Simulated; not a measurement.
The cell comes from COD entry 1522883, which wasn't checked; take it as a given geometry.

TiPd₃: DFT, PBE, all-electron LAPW, scalar-relativistic.

```
CELL_PARAMETERS angstrom
3.82000 0.00000 0.00000
0.00000 3.82000 0.00000
0.00000 0.00000 3.82000
ATOMIC_POSITIONS crystal
Ti 0.00000 0.00000 0.00000
Pd 0.00000 0.50000 0.50000
Pd 0.50000 0.00000 0.50000
Pd 0.50000 0.50000 0.00000
```

Settings: a Γ-centred 10×10×10 k mesh, Fermi–Dirac smearing of 0.05 eV, basis error target 1 meV/atom, no spin polarisation.

Output, results part:

```
SCF 1 converged in 14 iterations: F = -435155.707015 eV  dr2 = 3.81e-9
NSCF: frozen V_eff on 57 k-points
SCF converged after 14 iterations
Free energy (F): -435155.707015 eV
Harris-Foulkes:  -435155.707015 eV  (|F-HF|=1.00e-8)
Internal energy: -435155.694757 eV  (E = F + TS)
E sigma→0 (E₀):  -435155.700886 eV
Entropy (-TS):   -0.012258 eV (-3.064 meV/atom)
Fermi energy:    22.762389 eV
--- Per-component energies (eV) ---
  E_band       = -9462.601001
  E_kinetic    = 453367.954968
  E_xc         = -12919.972432
  E_electrostatic = -875603.677294  (all electrons and nuclei)
  E_smearing   = -0.012258  (= −TS)
  E_closure    = 0.000000  (closes the sum)
  E_atoms      = -435135.507303  (free atoms, spherical and without spin; not in F)
  Σ components = -435155.707015   (vs F -435155.707015, Δ=0.00e0)
  Basis errors (estimates in eV, not in F): energy 1.7e-4 per atom: plane waves 1.3e-4 (9.5e-5 summed), levels above the bands 1.3e-77, relativity 5.9e-8, radial functions 3.9e-5, core shells 1.8e-7; eigenvalues (radial functions only) 9.7e-7; not estimated: angular momenta, meshes, grids; target (lapw.basis_error) 1.0e-3; muffin-tin radii Ti 1.351 Å, Pd 1.351 Å
--- Forces (eV/Å), atoms counted from 1 ---
  atom   1  Ti     0.00000000     0.00000000     0.00000000
  atom   2  Pd    -0.00000000     0.00000000     0.00000000
  atom   3  Pd     0.00000000     0.00000000     0.00000000
  atom   4  Pd    -0.00000000     0.00000000     0.00000000
  max |Σ_I F_I| component: 1.31e-30 eV/Å
--- Stress (GPa, compression-positive) ---
       17.871070       0.000000       0.000000
        0.000000      17.871070       0.000000
        0.000000       0.000000      17.871070
  P = ⅓ Tr σ = 17.8711 GPa (178.711 kbar)
--- Band table (eV; the first three rows and the last of 56) ---
  k-point 0: bands = ["-302.7767", "-302.7767", "-302.7767", "-302.7731", "-302.7731", "-302.7731", "-302.7184", "-302.7184", "-302.7184", "-302.7184", "-302.7184", "-302.7184", "-302.6856", "-302.6856", "-302.6856", "-62.5420", "-62.4714", "-62.4714", "-35.3452", "-28.4101", "-28.4101", "-28.4101", "-28.2510", "-28.2510", "-28.2510", "-28.0311", "-28.0311", "-28.0311", "-11.5792", "-11.5792", "-11.5792", "14.4277", "16.0319", "16.2808", "16.2808", "16.5617", "16.5617", "16.5617", "19.1914", "19.1914", "19.1914", "20.8217", "20.8217", "21.6161", "22.1361", "22.1361", "22.1361", "23.9787", "23.9787", "24.6453", "24.6453", "24.6453", "25.2685", "25.2685", "25.2685", "33.1847", "33.1847", "34.4295"]
  k-point 1: bands = ["-302.7767", "-302.7767", "-302.7767", "-302.7731", "-302.7731", "-302.7731", "-302.7184", "-302.7184", "-302.7184", "-302.7184", "-302.7184", "-302.7184", "-302.6856", "-302.6856", "-302.6856", "-62.5405", "-62.4729", "-62.4714", "-35.3454", "-28.4055", "-28.4055", "-28.4028", "-28.2524", "-28.2524", "-28.2514", "-28.0388", "-28.0344", "-28.0344", "-11.5825", "-11.5797", "-11.5797", "14.5566", "16.1088", "16.3382", "16.3759", "16.6084", "16.6364", "16.6364", "19.1230", "19.2293", "19.2293", "20.7345", "20.8356", "21.5304", "21.8228", "21.8228", "22.1363", "23.7971", "23.9159", "24.1534", "24.1534", "24.6391", "24.8477", "26.0380", "26.0380", "33.1339", "33.5359", "34.6859"]
  k-point 2: bands = ["-302.7767", "-302.7767", "-302.7767", "-302.7731", "-302.7731", "-302.7731", "-302.7184", "-302.7184", "-302.7184", "-302.7184", "-302.7184", "-302.7184", "-302.6856", "-302.6856", "-302.6856", "-62.5361", "-62.4773", "-62.4714", "-35.3458", "-28.3925", "-28.3925", "-28.3820", "-28.2566", "-28.2566", "-28.2525", "-28.0607", "-28.0433", "-28.0433", "-11.5911", "-11.5813", "-11.5813", "14.9306", "16.3255", "16.4951", "16.6480", "16.7435", "16.8582", "16.8582", "18.9312", "19.3262", "19.3262", "20.4905", "20.8660", "21.1088", "21.1088", "21.2835", "22.1370", "23.0321", "23.6076", "23.6076", "23.7537", "24.1872", "24.6235", "27.2433", "27.2433", "32.9835", "33.8110", "34.3715"]
  k-point 55: bands = ["-302.7767", "-302.7767", "-302.7767", "-302.7731", "-302.7731", "-302.7731", "-302.7184", "-302.7184", "-302.7184", "-302.7184", "-302.7184", "-302.7184", "-302.6856", "-302.6856", "-302.6856", "-62.4946", "-62.4946", "-62.4946", "-35.3426", "-28.4298", "-28.4298", "-28.4298", "-28.4277", "-28.1341", "-28.1341", "-28.1341", "-27.9944", "-27.9944", "-11.5936", "-11.5936", "-11.5936", "16.2365", "16.4234", "16.4234", "16.4234", "18.5172", "18.5172", "18.5172", "19.2660", "19.2660", "19.2660", "19.6312", "19.6312", "21.7308", "21.7308", "21.7308", "22.7388", "22.7388", "22.7388", "22.7806", "23.7711", "23.7711", "23.7711", "24.2090", "24.2090", "29.9837", "29.9837", "29.9837"]
--- Löwdin populations: 4 sites ---
  site symbol       q [e]
     0     Ti     22.5870
     1     Pd     45.3406
     2     Pd     45.3406
     3     Pd     45.3406
  spilling = 0.008695 (of n_electrons = 160.000000)
```

populations.tsv:

```
# site	symbol	l	j	q
# orbitals = lowdin
# n_electrons = 160.000000
# spilling = 0.008695
# projection_atom_Ti: 1s2 2s2 2p6 3s2 3p6 3d2 4s2
# projection_atom_Pd: 1s2 2s2 2p6 3s2 3p6 3d10 4s2 4p6 4d10
0	Ti	0_1S	-	1.999997
0	Ti	0_2S	-	1.999799
0	Ti	0_3S	-	1.994399
0	Ti	0_4S	-	1.572683
0	Ti	1_2P	-	5.999997
0	Ti	1_3P	-	5.998637
0	Ti	2_3D	-	3.021517
1	Pd	0_1S	-	2.000000
1	Pd	0_2S	-	1.999988
1	Pd	0_3S	-	1.999816
1	Pd	0_4S	-	1.997033
1	Pd	1_2P	-	6.000000
1	Pd	1_3P	-	5.999980
1	Pd	1_4P	-	5.996694
1	Pd	2_3D	-	9.999997
1	Pd	2_4D	-	9.347081
2	Pd	0_1S	-	2.000000
2	Pd	0_2S	-	1.999988
2	Pd	0_3S	-	1.999816
2	Pd	0_4S	-	1.997033
2	Pd	1_2P	-	6.000000
2	Pd	1_3P	-	5.999980
2	Pd	1_4P	-	5.996694
2	Pd	2_3D	-	9.999997
2	Pd	2_4D	-	9.347081
3	Pd	0_1S	-	2.000000
3	Pd	0_2S	-	1.999988
3	Pd	0_3S	-	1.999816
3	Pd	0_4S	-	1.997033
3	Pd	1_2P	-	6.000000
3	Pd	1_3P	-	5.999980
3	Pd	1_4P	-	5.996694
3	Pd	2_3D	-	9.999997
3	Pd	2_4D	-	9.347081
```

Spin polarisation is left out, and whether a magnetic state lies lower isn't shown here.

Time and hardware: the run behind this (4 atoms in its input) took 72 s on one thread (processor not recorded). The program was a development build.
